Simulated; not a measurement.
SrPb3:

```
CELL_PARAMETERS angstrom
5.00482 0.00000 0.00000
0.00000 5.00482 0.00000
0.00000 0.00000 5.00482
ATOMIC_POSITIONS crystal
Pb 0.50000 0.50000 0.00000
Pb 0.50000 0.00000 0.50000
Pb 0.00000 0.50000 0.50000
Sr 0.00000 0.00000 0.00000
```

The cell comes from a database or a generator and needn't be the stable form of this composition.

| Item | Value |
| --- | --- |
| Program | unnamed code |
| Task | single point |
| Functional | PBE |
| Potentials or basis | built-in PAW |
| Cutoff | 420 eV (not typed: the program's choice for these potentials) |
| k mesh | 6 × 6 × 6 |
| Occupations | fermi-dirac, width 0.05 eV |
| Spin | no spin polarisation |

On this cell: pressure 1.0 GPa; largest force zero by symmetry; band gap on the k mesh none (metal or under the smearing width).

The same run follows on a disturbed copy (atoms moved at random, drawn with an rms of 0.05 Å):

```
CELL_PARAMETERS angstrom
5.00482 0.00000 0.00000
0.00000 5.00482 0.00000
0.00000 0.00000 5.00482
ATOMIC_POSITIONS crystal
Pb 0.48454 0.50270 0.99487
Pb 0.49064 0.00319 0.50353
Pb 0.00495 0.50328 0.49896
Sr 0.99409 0.00291 0.00348
```

Q: What does the disturbed cell give?

A: The energy (extrapolated to zero smearing) moves by +0.5 meV/atom; pressure 1.0 GPa; largest force 0.162 eV/Å; band gap on the k mesh none (metal or under the smearing width).

Forces in eV/Å, atoms in the order of the input:
```
Pb   0.109  0.002 -0.016
Pb   0.040  0.001 -0.002
Pb   0.011 -0.004  0.046
Sr  -0.160  0.001 -0.028
```

Time and hardware: of two timed runs behind this (PBE single point; inputs of 4 atoms), the shorter took 2.6 s of wall time and the longer 16 s, on 2 threads of Arm Neoverse V2. Launch command: `dft run input.yaml --threads 2 --pin off --max-ram 5120MiB --backend cpu --events-out ev --progress --plain --runs-dir out`. The hosts were shared, and the program was a development build.
